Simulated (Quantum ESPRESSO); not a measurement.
# TiTeSe (P3m1) in Quantum ESPRESSO: notebook, part 2 of 2

Quantum ESPRESSO 7.5.

### Step 5. Single point, LDA, 25.49 Å³/atom

Input file pw.in:

```
&CONTROL
  calculation = 'scf'
  prefix = 'pwscf'
  outdir = './tmp'
  pseudo_dir = './pseudo'
  tprnfor = .true.
  tstress = .true.
  disk_io = 'nowf'
/
&SYSTEM
  ibrav = 0
  nat = 3
  ntyp = 3
  ecutwfc = 45
  ecutrho = 360
  nbnd = 19
  occupations = 'smearing'
  smearing = 'fd'
  degauss = 0.00367493
/
&ELECTRONS
  conv_thr = 6d-10
  electron_maxstep = 120
  mixing_beta = 0.5
/
ATOMIC_SPECIES
Te   127.6000 te_lda_v1.uspp.F.UPF
Se    78.9710 se_lda_v1.uspp.F.UPF
Ti    47.8670 ti_lda_v1.4.uspp.F.UPF
CELL_PARAMETERS angstrom
   3.6603947643    0.0000000000    0.0000000000
  -1.8301973821    3.1699948537    0.0000000000
   0.0000000000    0.0000000000    6.5902207356
ATOMIC_POSITIONS crystal
Te     0.6666666667    0.3333333333    0.2516679400
Se     0.3333333333    0.6666666667    0.7696176800
Ti     0.0000000000    0.0000000000    0.9787153900
K_POINTS automatic
8 8 4 0 0 0
```

Command:

```sh
> OMP_NUM_THREADS=1 mpirun -n 2 pw.x -nk 2 -in pw.in > pw.out
```

It converged, with:

| Quantity | Value |
| --- | --- |
| Free energy | -2573.8132 eV |
| Pressure | -3.3 GPa |
| Largest force | 0.136 eV/Å |
| Band gap on the k mesh | none (metal or under the smearing width) |

### Step 6. Single point, LDA, 26.01 Å³/atom

Edit pw.in of step 5 so:

```diff
@@ -30,5 +30,5 @@
 CELL_PARAMETERS angstrom
-   3.6603947643    0.0000000000    0.0000000000
-  -1.8301973821    3.1699948537    0.0000000000
-   0.0000000000    0.0000000000    6.5902207356
+   3.6851279116    0.0000000000    0.0000000000
+  -1.8425639558    3.1914143876    0.0000000000
+   0.0000000000    0.0000000000    6.6347506049
 ATOMIC_POSITIONS crystal
```

Potentials or basis: GBRV 1.5 LDA.

Command:

```sh
> OMP_NUM_THREADS=1 mpirun -n 2 pw.x -nk 2 -in pw.in > pw.out
```

Hardware: 2 MPI ranks of Arm Neoverse V1, shared host.

Results (log left out):

```
Free energy            : -2573.7751 eV
Pressure               : -4.5 GPa
Largest force          : 0.293 eV/Å
Band gap on the k mesh : none (metal or under the smearing width)
```

### Step 7. Single point, LDA, 26.53 Å³/atom

Edit pw.in of step 6 so:

```diff
@@ -30,5 +30,5 @@
 CELL_PARAMETERS angstrom
-   3.6851279116    0.0000000000    0.0000000000
-  -1.8425639558    3.1914143876    0.0000000000
-   0.0000000000    0.0000000000    6.6347506049
+   3.7095334435    0.0000000000    0.0000000000
+  -1.8547667217    3.2125501982    0.0000000000
+   0.0000000000    0.0000000000    6.6786906312
 ATOMIC_POSITIONS crystal
```

Command:

```sh
> OMP_NUM_THREADS=1 mpirun -n 2 pw.x -nk 2 -in pw.in > pw.out
```

It converged, with:

* Free energy: -2573.7256 eV
* Pressure: -5.6 GPa
* Largest force: 0.469 eV/Å
* Band gap on the k mesh: none (metal or under the smearing width)

### Step 8. Single point, LDA, 27.05 Å³/atom

Edit pw.in of step 7 so:

```diff
@@ -30,5 +30,5 @@
 CELL_PARAMETERS angstrom
-   3.7095334435    0.0000000000    0.0000000000
-  -1.8547667217    3.2125501982    0.0000000000
-   0.0000000000    0.0000000000    6.6786906312
+   3.7336219979    0.0000000000    0.0000000000
+  -1.8668109990    3.2334114983    0.0000000000
+   0.0000000000    0.0000000000    6.7220599674
 ATOMIC_POSITIONS crystal
```

Command:

```sh
> OMP_NUM_THREADS=1 mpirun -n 2 pw.x -nk 2 -in pw.in > pw.out
```

Results (log left out):

| Property | Result |
| --- | --- |
| Free energy | -2573.6659 eV |
| Pressure | -6.6 GPa |
| Largest force | 0.632 eV/Å |
| Band gap on the k mesh | none (metal or under the smearing width) |

### Step 9. Single point, LDA, 27.57 Å³/atom

Edit pw.in of step 8 so:

```diff
@@ -30,5 +30,5 @@
 CELL_PARAMETERS angstrom
-   3.7336219979    0.0000000000    0.0000000000
-  -1.8668109990    3.2334114983    0.0000000000
-   0.0000000000    0.0000000000    6.7220599674
+   3.7574036709    0.0000000000    0.0000000000
+  -1.8787018355    3.2540070313    0.0000000000
+   0.0000000000    0.0000000000    6.7648767903
 ATOMIC_POSITIONS crystal
```

Potentials or basis: GBRV 1.5 LDA.

Command:

```sh
> OMP_NUM_THREADS=1 mpirun -n 2 pw.x -nk 2 -in pw.in > pw.out
```

It converged, with:

- Free energy: -2573.5970 eV
- Pressure: -7.5 GPa
- Largest force: 0.783 eV/Å
- Band gap on the k mesh: none (metal or under the smearing width)

### Step 10. Equation of state, LDA

Potentials or basis: GBRV 1.5 LDA.

No new run: the results of the series are fitted here.

Results:

- Equilibrium volume: 24.34 Å³/atom (rough: see the caveat)
- Bulk modulus at fixed shape and positions: 78 GPa (rough)

Energy against volume, from the lowest point:
```csv
volume (Å³/atom),energy (meV/atom)
24.449,0.00
24.970,3.67
25.490,12.12
26.010,24.81
26.530,41.31
27.050,61.22
27.571,84.17
```

Caveat: the minimum lies near or beyond the end of the volumes run; the cell was scaled at fixed shape and fractional positions, which overstates the stiffness of a crystal with free parameters, most of all of layers and chains. The run has no spin-orbit coupling, so splittings on Te are missing.

### Step 11. For comparison

An earlier run on the cell as given: functional PBEsol; potentials or basis GBRV 1.5 PBEsol; cutoff 612 eV; density cutoff 4898 eV; k mesh 8 × 8 × 4; occupations fermi-dirac, width 0.05 eV; no spin polarisation.

* Pressure: -2.6 GPa
* Largest force: 0.091 eV/Å
* Band gap on the k mesh: none (metal or under the smearing width)

### Step 12. The runs side by side

| task | level | potentials or basis | form of the LDA correlation | gap on the mesh (eV) | pressure (GPa) | largest force (eV/Å) |
| --- | --- | --- | --- | --- | --- | --- |
| band structure | PBEsol | GBRV 1.5 PBEsol | - | none | -2.6 | 0.09 |
| equation of state | LDA | GBRV 1.5 LDA | PZ81 | - | - | - |
| single point | PBEsol | GBRV 1.5 PBEsol | - | none | -2.6 | 0.09 |

Alike in all rows: no spin polarisation; cell as given; k mesh 8 × 8 × 4; cutoff (eV) 612; smearing fermi-dirac 0.05 eV.

Caveats: this functional lacks dispersion, which binds the layers, so the pressure and a relaxed spacing across them are unreliable (some runs); spin-orbit coupling is left out, which moves the levels of the heavy elements (some runs); the minimum lies near or beyond the end of the volumes run (some runs); the cell was scaled at fixed shape and fractional positions, which overstates the stiffness of a crystal with free parameters, most of all of layers and chains (some runs).

Total energies depend on the potentials used, so only differences within one code and one set of settings carry meaning.
